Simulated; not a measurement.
TaMo: what symmetry allows forces and stress to be

```
CELL_PARAMETERS angstrom
1.61338 -2.39155 -0.09658
1.61338 2.39155 -0.09658
-0.26760 0.00000 4.19716
ATOMIC_POSITIONS crystal
Ta 0.57229 0.57229 0.47953
Mo 0.92771 0.92771 0.02047
```

Method: DFT PBE, scalar-relativistic, plane waves, PAW.

Settings: cutoff 420 eV, Γ-centred mesh 14×14×10 on the computed 2-atom cell, Gaussian smearing of 0.10 eV; no spin polarisation.

This distorted cell has space group Cm, with 2 operations.

Task: Without a calculation: in which directions can each atom feel a force?

Result: A force must be left unchanged by every operation that keeps its atom in place, so it lies in the space that those operations leave fixed. Atoms that the group maps onto each other feel forces of one size.
```csv
atom,site symmetry,operations at the site,equivalent to atom,allowed force (Cartesian)
Ta1,m,2,1,"in the plane normal to (0.00, 1.00, 0.00)"
Mo2,m,2,2,"in the plane normal to (0.00, 1.00, 0.00)"
```

That leaves 4 independent force components of 6, tied by 2 conditions that the forces sum to zero, so 2 remain. A relaxation in this cell that keeps the symmetry moves the atoms in these directions alone.

Task: And the stress tensor?

Result: It must be invariant under the point group, which leaves 4 independent components: yz, xy vanish.

Task: Do the computed values obey this?

Result: Yes. Forces (eV/Å):
```
Ta1 -3.207  0.000  1.697
Mo2  3.207  0.000 -1.697
```

Stress (GPa, compression positive, xx yy zz yz xz xy): 19.85 7.51 53.34 0.00 5.13 0.00. The program imposes the same operations on density, forces and stress, so this confirms the analysis and is no independent test of the calculation.

Spin–orbit coupling is left out, which can shift energies with elements as heavy as these.

The PBE single point behind this (2 atoms in its input) took 16 s of wall time on one thread (processor not recorded). The program was a development build.
